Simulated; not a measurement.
## ThSi2 in the AlB2-type structure

**What was measured.** A cell as deposited of hexagonal ThSi2 (space group P6/mmm), temperature not stated, from the Crystallography Open Database (1961), has a, c = 4.136, 4.126 Å and 20.38 Å³/atom.

Level of theory: DFT, PBE, scalar-relativistic, no spin polarisation; plane waves to 420 eV with PAW datasets, 10×10×8 k-mesh, Gaussian smearing of 0.05 eV; PAW files: the program's generated set soft_2.

```cif
data_structure
_symmetry_space_group_name_H-M 'P6/mmm'
_symmetry_Int_Tables_number 191
_cell_length_a 4.1251
_cell_length_b 4.1251
_cell_length_c 4.1649
_cell_angle_alpha 90.000
_cell_angle_beta 90.000
_cell_angle_gamma 120.000
_cell_volume 61.38
loop_
_atom_site_label
_atom_site_type_symbol
_atom_site_symmetry_multiplicity
_atom_site_Wyckoff_symbol
_atom_site_fract_x
_atom_site_fract_y
_atom_site_fract_z
_atom_site_occupancy
Th1 Th 1 a 0.00000 0.00000 0.00000 1
Si1 Si 2 d 0.33333 0.66667 0.50000 1
```

The start was a prototype's sites filled with these elements; the Crystallography Open Database holds the compound in this structure.

The cell above was scaled in volume, and shape and atoms were relaxed at each volume within its symmetry. Energies are counted from the cell above.

Cell and atoms are those of this level's equilibrium.

```csv
V (Å³/atom),ΔE (meV/atom),P (GPa)
19.33,23.7,7.1
19.64,12.1,5.0
20.05,2.9,2.3
20.46,0.0,0.0
20.87,2.8,-2.1
21.28,10.3,-3.8
21.89,29.4,-6.1
22.50,56.5,-8.1
```

(1) What do the points give for the equilibrium volume, the bulk modulus and its pressure derivative (third-order Birch–Murnaghan)?

Answer:

(1) V0 = 20.46 Å³/atom, B0 = 109 GPa, B0′ = 5.6.

B0·V0 = 108.6 GPa × 20.46 Å³ = 13.86 eV/atom sets the scale: near the minimum ΔE ≈ ½ B0 V0 x², with x = V/V0 − 1, and a pressure of 1.1 GPa squeezes the volume by about 1 %. At the ends of the curve: x = −5.5 % predicts 20.9 meV/atom and the run gives 23.7; x = +10.0 % predicts 69.5 meV/atom and the run gives 56.5. The lopsidedness is anharmonic: atoms resist being pushed together more than being pulled apart.

**Against experiment.** PBE gives 4.125, 4.165 Å and 20.46 Å³/atom, +0.4 % in volume (+0.1 % in length) from the database's cell. The axes miss by −0.3 %, +0.9 %, so errors cancel in the volume. 

No spin–orbit coupling, a notable omission for heavy elements. The run is a metal.

Wall-clock times with 3 atoms in the input, where recorded: PBE fixed-volume relaxation (7 runs), 4 to 7.3 s each; PBE single point, 15 s. They ran on 2 threads (processor not recorded). Launch command: `dft run input.yaml --threads 2 --pin off --max-ram 2662MiB --backend cpu --events-out ev --progress --plain --runs-dir out`. This isn't a like-for-like benchmark. The program was a development build.
